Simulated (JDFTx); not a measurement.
Here is a JDFTx 1.7.0 (patched build) calculation.

TaRu.in

```
lattice \
    5.7693338585     0.0000000000     0.0000000000 \
    0.0000000000     5.7693338585     0.0000000000 \
    0.0000000000     0.0000000000     6.4042818364
coords-type Lattice
ion Ta     0.5018360000     0.5088510000     0.4846810000 1
ion Ru     0.0010170000    -0.0066490000    -0.0035920000 1

ion-species pseudo/Ta.upf
ion-species pseudo/Ru.upf
elec-cutoff 42 336
elec-ex-corr gga-PBEsol
kpoint-folding 9 9 8
elec-smearing Fermi 0.0018374661
elec-n-bands 21
electronic-SCF nIterations 100 energyDiffThreshold 1e-09
electronic-minimize nIterations 30 energyDiffThreshold 1e-7
converge-empty-states yes
forces-output-coords Cartesian

dump-name run.$VAR
dump End Ecomponents EigStats BandEigs Kpoints Forces Stress
```

Potentials or basis: PseudoDojo-SR-PBEsol-0.4.1-standard with smoothed tails.

The run is started by

```sh
$ jdftx -c 1 -i TaRu.in -o TaRu.out
```

What does it give for the largest force?

0.302 eV/Å.

Predict the band gap on the k mesh.

none (metal or under the smearing width).

Estimate the pressure.

-4.6 GPa.

Stress tensor (GPa, compression positive):
```
-4.79  0.01  0.00
 0.01 -4.94 -0.03
 0.00 -0.03 -3.99
```

The run has no spin-orbit coupling, so splittings on Ta are missing.

The PBEsol single point behind this (2 atoms in its input) took 7.3 min of wall time on one thread of Intel Xeon 6975P-C (Granite Rapids). The host was shared with other jobs, which can slow a run.
